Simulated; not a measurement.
TiH (Fm-3m); total moment held at 0.35 μB.

```
Ti H
1.0
     0.00000    2.08970    2.08970
     2.08970    0.00000    2.08970
     2.08970    2.08970    0.00000
Ti H
1 1
Cartesian
  0.0000 0.0000 0.0000
  2.0897 2.0897 2.0897
```

The geometry is a structure from the Materials Project, held fixed and not relaxed.

Functional, mesh and filling: PBE, 14×14×14 k mesh, Fermi–Dirac smearing of 0.08 eV. LAPW is all-electron LAPW. Site moments are integrated in spheres about the atoms. Start moments (μB): Ti1 0.35.

Iteration by iteration:

```tsv
iteration	Harris–Foulkes energy less the last (meV)	density residual (eV)	M (μB)	∫|m| (μB)
1	-306.189	3.2e-01	0.3500	0.3510
2	-19.036	5.2e-02	0.3500	0.3520
3	0.966	4.7e-03	0.3500	0.3529
4	0.093	7.2e-05	0.3500	0.3538
5	0.001	7.1e-07	0.3500	0.3543
6	0.000	9.2e-09	0.3500	0.3544
7	0.000	1.9e-10	0.3500	0.3544
8	0.000	2.3e-12	0.3500	0.3544
```

Site moments (μB): Ti1 0.28, H2 0.00. Cell moment 0.35 μB.

The runs typed with the search for lower states off end where their start leads. None of this fixes the real material's magnetic order: only patterns that fit the cell were computed, at zero temperature, with a functional that can overstate moments.

Run time: the run behind this (2 atoms in its input) took 13 s of wall time on one thread of Arm Neoverse V1, with a peak memory of 0.36 GiB. Command: `dft run input.yaml --threads 1 --pin off --max-ram 3072MiB --backend cpu --events-out ev --progress --plain --runs-dir out`. The host was shared, so the time is rough. The program was a development build.
